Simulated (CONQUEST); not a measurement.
**Li2S in CONQUEST: convergence with k mesh**

Input of the first run (k mesh 1 × 1 × 1); the others differ in this setting and in those tied to it:

Conquest_input

```
IO.Title Li2S
IO.Coordinates coords.dat
IO.FractionalAtomicCoords T
IO.Iprint 2
IO.Iprint_init 1
General.NumberOfSpecies 2
General.PseudopotentialType hamann
AtomMove.TypeOfRun static
AtomMove.FullStress T
Grid.GridCutoff 120
DM.SolutionMethod diagon
Diag.MPMesh T
Diag.GammaCentred T
Diag.MPMeshX 1
Diag.MPMeshY 1
Diag.MPMeshZ 1
Diag.kT 0.00183747
minE.SCTolerance 1e-6
SC.MaxIters 100
IO.AtomChargeOutput T
%block ChemicalSpeciesLabel
1 32.070 S
2 6.940 Li
%endblock
```

The input coords.dat:

```
    7.6018588766     0.0000000000     0.0000000000
    0.0000000000     7.6018588766     0.0000000000
    0.0000000000     0.0000000000    10.7506519230
6
  0.0124900000   0.0311880000   0.9916730000 1 T T T
  0.5124900000   0.5311880000   0.4916730000 1 T T T
  0.4899830000   0.9921300000   0.7793130000 2 T T T
  0.9899830000   0.4921300000   0.2793130000 2 T T T
  0.0314930000   0.5192140000   0.7441210000 2 T T T
  0.5314930000   0.0192140000   0.2441210000 2 T T T
```

Potentials or basis: PseudoDojo NC PBE, DZP, grid cutoff 120 Ha.

Command:

```bash
$ OMP_NUM_THREADS=1 Conquest
```

The cell isn't the ideal one: atoms moved at random.

Hardware: 1 thread of AMD EPYC 9B45 (Zen 5), on a shared host.

Task: The values tried are 1 × 1 × 1, 2 × 2 × 1, 2 × 2 × 2, 3 × 3 × 2, 4 × 4 × 3, 5 × 5 × 4, 6 × 6 × 4, 7 × 7 × 5, 8 × 8 × 6, 10 × 10 × 7, loosest first. From which on does the energy stay within 1 meV/atom of the tightest run that finished?

Result: From 4 × 4 × 3 on.

| k mesh | energy less the tightest run, at zero smearing (meV/atom) | pressure (GPa) | largest force (eV/Å) | gap on the mesh (eV) | SCF cycles | CPU time (s) | peak memory (GiB) |
| --- | --- | --- | --- | --- | --- | --- | --- |
| 1 × 1 × 1 | 995.41 | 14.52 | 0.537 | 2.974 | 7 | 25 | 0.86 |
| 2 × 2 × 1 | 87.75 | 3.90 | 0.791 | 3.177 | 6 | 24 | 0.86 |
| 2 × 2 × 2 | 62.14 | 3.58 | 0.798 | 3.166 | 6 | 24 | 0.86 |
| 3 × 3 × 2 | 6.69 | 2.76 | 0.840 | 3.255 | 6 | 25 | 0.86 |
| 4 × 4 × 3 | 0.90 | 2.64 | 0.848 | 3.219 | 6 | 28 | 0.86 |
| 5 × 5 × 4 | 0.16 | 2.62 | 0.848 | 3.262 | 6 | 32 | 0.86 |
| 6 × 6 × 4 | 0.04 | 2.62 | 0.848 | 3.220 | 6 | 39 | 0.86 |
| 7 × 7 × 5 | 0.01 | 2.62 | 0.848 | 3.262 | 6 | 40 | 0.86 |
| 8 × 8 × 6 | 0.00 | 2.62 | 0.848 | 3.220 | 6 | 62 | 0.86 |
| 10 × 10 × 7 | 0.00 | 2.62 | 0.848 | 3.220 | 6 | 85 | 0.86 |

Against the tightest run, the pressure stays within 0.1 GPa from 4 × 4 × 3 on; the largest force stays within 0.005 eV/Å from 4 × 4 × 3 on; the gap on the mesh stays within 0.01 eV from 8 × 8 × 6 on. Meshes of other sizes hit other points, so gaps and Fermi surfaces needn't settle smoothly. The tightest run that finished is the yardstick and may itself not be fully converged.

Caveat, for the tightest run too: an odd mesh through Γ misses points on the zone boundary, where band edges often lie; the basis of atomic orbitals isn't converged, which shifts pressures, moduli and gaps.
